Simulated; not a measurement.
Bulk crystal (NbAs₂) after relaxation:

```cif
data_structure
_symmetry_space_group_name_H-M 'C2/m'
_symmetry_Int_Tables_number 12
_cell_length_a 9.4348
_cell_length_b 3.4107
_cell_length_c 7.8682
_cell_angle_alpha 90.000
_cell_angle_beta 119.405
_cell_angle_gamma 90.000
_cell_volume 220.57
loop_
_atom_site_label
_atom_site_type_symbol
_atom_site_symmetry_multiplicity
_atom_site_Wyckoff_symbol
_atom_site_fract_x
_atom_site_fract_y
_atom_site_fract_z
_atom_site_occupancy
Nb1 Nb 4 i 0.84319 0.50000 0.30418 1
As1 As 4 i 0.64148 0.00000 0.02851 1
As2 As 4 i 0.09486 0.00000 0.39321 1
```

Miller indices refer to the conventional cell of C2/m (No. 12), a = 9.435 Å, b = 3.411 Å, c = 7.868 Å, α = 90.00°, β = 119.40°, γ = 90.00°.

The (001) slab of 12 planes, 13.3 Å thick with 15 Å of vacuum as cut; outer planes As (top) and As (bottom).

These are results of DFT PBE, scalar-relativistic, plane waves, PAW, not measurements. Settings: cutoff 420 eV, Γ-centred mesh 11×8×1 on the computed 12-atom cell, Gaussian smearing of 0.10 eV; no spin polarisation. The cell repeats along c with a dipole correction in the vacuum.

With the atoms at the bulk's places:

```json
{
 "Surface energy (mean of both faces)": "1.68 J/m²",
 "Work function": "5.55 eV"
}
```

**Question.** What changes when all atoms relax within this surface cell and its symmetry?

**Answer.** The energy falls by 0.304 J/m² a face, and the largest move is 0.94 Å.

```
Surface energy (mean of both faces) : 1.38 J/m²
Work function                       : 4.87 eV
```

| plane (bottom to top) | atoms | spacing to next, bulk (Å) | relaxed (Å) | change (%) |
| --- | --- | --- | --- | --- |
| 1 | As | 1.890 | 1.396 | -26.1 |
| 2 | Nb | 0.610 | 0.556 | -8.9 |
| 3 | As | 1.464 | 1.517 | +3.6 |
| 4 | As | 0.610 | 0.629 | +3.1 |
| 5 | Nb | 1.890 | 1.869 | -1.1 |
| 6 | As | 0.391 | 0.425 | +8.6 |
| 7 | As | 1.890 | 1.869 | -1.1 |
| 8 | Nb | 0.610 | 0.629 | +3.1 |
| 9 | As | 1.464 | 1.517 | +3.6 |
| 10 | As | 0.610 | 0.556 | -8.9 |
| 11 | Nb | 1.890 | 1.396 | -26.1 |
| 12 | As |  |  |  |

Wall time of the runs, where recorded: PBE cell relaxation (6 atoms), 90 s on 2 threads; PBE single point (2 runs, 6 to 12 atoms), 33 s to 2.6 min each on one thread; PBE relaxation (12 atoms), 24 min on one thread. They ran on Intel Xeon 6975P-C (Granite Rapids). Launch command of the longest: `dft run input.yaml --threads 1 --pin off --max-ram 2560MiB --backend cpu --events-out ev --progress --plain --runs-dir out`. Each time covers all that its run computed. The hosts were shared with other jobs. The program was a development build.
